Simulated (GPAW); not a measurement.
Crystal: TaN.

```
Ta N
1.0
     0.00000    2.21132    2.21132
     2.21132    0.00000    2.21132
     2.21132    2.21132    0.00000
Ta N
1 1
Cartesian
  2.2113 2.2113 2.2113
  0.0000 0.0000 0.0000
```

The cell comes from a database or a generator and needn't be the stable form of this composition.

```yaml
Program: GPAW 26.7.0
Task: relaxation of cell and atoms
Functional: revPBE
Dispersion: D4
Potentials_or_basis: the program's PAW data sets (release 1.2.1) made for this functional
Cutoff: 800 eV
Basis: pw
k_mesh: 10 × 10 × 10
Occupations: fermi-dirac, width 0.05 eV
Spin: no spin polarisation
```

At the start: pressure -7.6 GPa; volume 10.81 Å³/atom.

Where does the relaxation end?

Over 3 steps the energy falls by 5.0 meV/atom and the volume is 10.56 Å³/atom (-2.3 %); space group Fm-3m (No. 225, to 0.05 Å).

Step by step:
| step | energy change (eV) | largest force (eV/Å) | pressure (GPa) | volume (Å³) |
| --- | --- | --- | --- | --- |
| 1 | 0.0000 | 0.0000 | -7.57 | 21.63 |
| 2 | -0.0077 | 0.0000 | -4.12 | 21.39 |
| 3 | -0.0100 | 0.0000 | 0.13 | 21.12 |

Final structure:
```cif
data_structure
_symmetry_space_group_name_H-M 'P 1'
_symmetry_Int_Tables_number 1
_cell_length_a 3.1027
_cell_length_b 3.1027
_cell_length_c 3.1027
_cell_angle_alpha 60.000
_cell_angle_beta 60.000
_cell_angle_gamma 60.000
_cell_volume 21.12
loop_
_atom_site_label
_atom_site_type_symbol
_atom_site_fract_x
_atom_site_fract_y
_atom_site_fract_z
_atom_site_occupancy
Ta1 Ta 0.50000 0.50000 0.50000 1
N1 N 0.00000 0.00000 0.00000 1
```

Caveat: the real-space grid changes only in steps as the cell moves; pairwise dispersion overbinds metals, which lowers pressure and volume.

Cost: the revPBE+D4 cell relaxation behind this (2 atoms in its input) took 97 s on one thread of Arm Neoverse V2. The host was shared with other jobs, which can slow a run.
